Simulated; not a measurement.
# How the vibrations of HfRh3 change with volume

The calculation used DFT LDA, scalar-relativistic, plane waves, PAW. Cutoff 420 eV, 12×12×12 k-points (Γ-centred), Fermi-Dirac smearing of 0.15 eV. No spin polarisation. Phonons by linear response, acoustic sum rule imposed.

Relaxed structure:
```yaml
crystal:
  lattice:
    - [3.86670, 0.00000, 0.00000]
    - [0.00000, 3.86670, 0.00000]
    - [0.00000, 0.00000, 3.86670]
  atoms:
    - { symbol: Hf, position: [0.00000, 0.00000, 0.00000] }
    - { symbol: Rh, position: [0.00000, 0.50000, 0.50000] }
    - { symbol: Rh, position: [0.50000, 0.00000, 0.50000] }
    - { symbol: Rh, position: [0.50000, 0.50000, 0.00000] }
```

In a metal, frequencies depend on the k mesh and the smearing, soft modes most. Spin–orbit coupling is left out, which can shift energies with elements as heavy as these.

Cells at 0.98 and 1.02 times the equilibrium volume were relaxed in shape and atoms as far as symmetry leaves them free; γ = −d ln ν / d ln V, modes matched by rank.

Question: Give the optical frequencies at Γ (cm⁻¹) at the three volumes and the mode Grüneisen parameters.

Answer:
| 0.98 V | V | 1.02 V | γ | degeneracy |
| --- | --- | --- | --- | --- |
| 145 | 138 | 131 | 2.44 | 3 |
| 191 | 182 | 175 | 2.18 | 3 |
| 227 | 216 | 204 | 2.65 | 3 |

Question: What pressures hold the two strained cells, and what bulk modulus follows?

Answer: 5.54 GPa at 0.98 V and -4.94 GPa at 1.02 V, so B = −dP/d ln V ≈ 262 GPa.

Wall-clock times, where recorded: LDA single point (2 runs, 4 atoms), 3.6 to 3.7 s each; LDA cell relaxation (4 atoms), 75 s; LDA phonon run (3 runs), 3.2 to 15 min each. They ran on one thread of AMD EPYC 9R45 (Zen 5) or Intel Xeon Platinum 8259CL (Skylake/Cascade Lake). The times give a sense of scale, and aren't a controlled comparison. The hosts were shared with other jobs. The program was a development build.
